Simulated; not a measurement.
The system is MnAsRu.

```
Ru As Mn
1.0
     6.51550    0.00000    0.00000
    -3.25775    5.64259    0.00000
     0.00000    0.00000    3.61400
Ru As Mn
3 3 3
Direct
  0.00000 0.25700 0.00000
  0.74300 0.74300 0.00000
  0.25700 0.00000 0.00000
  0.66667 0.33333 0.00000
  0.33333 0.66667 0.00000
  0.00000 0.00000 0.50000
  0.00000 0.59400 0.50000
  0.40600 0.40600 0.50000
  0.59400 0.00000 0.50000
```

```yaml
Program: an electronic-structure code
Task: single point
Functional: PBE
Potentials_or_basis: built-in PAW
Cutoff: "420 eV (not typed: the program's choice for these potentials)"
k_mesh: 5 × 5 × 7
Occupations: fermi-dirac, width 0.05 eV
Spin: collinear spin, ferromagnetic start
Starting_moments: "[1.0, 1.0, 1.0, 0.0, 0.0, 0.0, 4.0, 4.0, 4.0] μB"
```

On this cell: pressure 0.4 GPa; largest force 0.057 eV/Å; net moment 11.80 μB per cell; site moments Ru +0.28; As -0.07, -0.00; Mn +3.58 μB; band gap on the k mesh none (metal or under the smearing width).

The same run follows on a disturbed copy (atoms moved at random, drawn with an rms of 0.05 Å):

```
CELL_PARAMETERS angstrom
6.51550 0.00000 0.00000
-3.25775 5.64259 0.00000
0.00000 0.00000 3.61400
ATOMIC_POSITIONS crystal
Ru 0.99919 0.25633 0.99001
Ru 0.74314 0.74681 0.00458
Ru 0.25446 0.99796 0.01006
As 0.67275 0.33683 0.99599
As 0.33113 0.67182 0.99155
As 0.99189 0.99759 0.50789
Mn 0.98925 0.59047 0.49808
Mn 0.40112 0.39891 0.50338
Mn 0.59195 0.00308 0.49966
```

Question: What does the disturbed cell give?

Answer: The energy (extrapolated to zero smearing) moves by +7.0 meV/atom; pressure 0.7 GPa; largest force 0.642 eV/Å; net moment 11.80 μB per cell; site moments Ru +0.28, +0.27, +0.29; As -0.07, -0.00; Mn +3.53, +3.62, +3.55 μB; band gap on the k mesh none (metal or under the smearing width).

Forces in eV/Å, atoms in the order of the input:
```
Ru   0.095  0.337  0.387
Ru  -0.237 -0.496  0.085
Ru  -0.081  0.448 -0.041
As  -0.603 -0.204  0.088
As   0.299 -0.453  0.124
As   0.351  0.092 -0.477
Mn   0.148  0.178 -0.025
Mn   0.003  0.132 -0.100
Mn   0.024 -0.033 -0.040
```

Stress tensor (GPa, compression positive):
```
 0.50 -0.63 -0.25
-0.63  0.63  0.30
-0.25  0.30  1.07
```

Caveats: only a ferromagnetic start was run, and an antiferromagnetic order may lie lower in energy.

Timing: of two timed runs behind this (PBE single point; inputs of 9 atoms), the shorter took 29 s of wall time and the longer 2.3 min, on 4 threads of Arm Neoverse V1. Launch command: `dft run input.yaml --threads 4 --pin off --max-ram 11264MiB --backend cpu --events-out ev --progress --plain --runs-dir out`. The hosts were shared, and the program was a development build.
